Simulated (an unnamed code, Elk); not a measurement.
YZn: near-edge spectrum at the Zn L3 edge

```xyz
2
Lattice="0.0000 2.9630 2.9630 2.9630 0.0000 2.9630 2.9630 2.9630 0.0000" Properties=species:S:1:pos:R:3 pbc="T T T"
Y     0.0000    0.0000    0.0000
Zn    2.9630    2.9630    2.9630
```

Atoms are numbered in the order listed.

The conventional cell has a = 5.926 Å, b = 5.926 Å, c = 5.926 Å, α = 90.00°, β = 90.00°, γ = 90.00°. Y (atom 1) has 6 Zn at 2.96 Å as nearest neighbours. Zn (atom 2) has 6 Y at 2.96 Å as nearest neighbours.

Structure from Materials Project entry mp-179 (possibly hypothetical), not relaxed further.

Spin polarisation is left out, and whether a magnetic state lies lower isn't shown here.

Method: DFT, PBE, all-electron APW+lo, Dirac cores, scalar-relativistic bands with second-variational spin-orbit coupling (Elk 11.2.3 with local patches).

Settings: a Γ-centred 8×8×8 k mesh, Fermi–Dirac smearing of 0.272 eV, R·Kmax = 8 on the mean sphere radius, lmax = 10, no spin polarisation; the unnamed code's LAPW agrees with Elk's plain run of this crystal in finding no gap (where the two part, Elk's levels and gaps are left out); second-variational spin–orbit splittings of p shells run somewhat low.

The Zn 2p shell is put among the bands by a local orbital, and Im ε is summed over dipole transitions between independent particles: no core hole and no many-body shifts, Lorentzian width 0.27 eV, then smoothed by a Gaussian of σ = 0.45 eV. The mean is that of the xx, yy and zz components. Energies count from the threshold (the core level to the lowest empty state), 993 eV on the Kohn–Sham scale; measured edges lie higher. Transitions from the deeper spin–orbit partner start 23.5 eV higher and lie outside the range shown. Heights depend on the basis, and the smearing of the occupations adds weight just under the threshold. Peak positions grow less certain, by 1 to 2 eV, past some 12 eV over an onset, and fine ripples come from the finite k mesh.

Q: Where do the distinct peaks (prominence of 5 units or more within the range shown) of the orientation-averaged spectrum lie (height, with the largest as 100)?

A: 7.4 eV (76), 13.5 eV (100).

Q: Tabulate the spectrum, scaled to 100 at the maximum of the mean.

A: 
| E − threshold (eV) | mean |
| --- | --- |
| -1.4 | 6 |
| -0.3 | 27 |
| 0.8 | 42 |
| 1.8 | 46 |
| 2.9 | 64 |
| 4.0 | 62 |
| 5.0 | 60 |
| 6.1 | 73 |
| 7.2 | 76 |
| 8.2 | 73 |
| 9.3 | 65 |
| 10.3 | 80 |
| 11.4 | 90 |
| 12.5 | 93 |
| 13.5 | 100 |
| 14.6 | 88 |
| 15.7 | 74 |
| 16.7 | 79 |
| 17.8 | 97 |

Wall time with 2 atoms in the input: unnamed code, 17 s, on one thread (processor not recorded). The unnamed code was a development build.
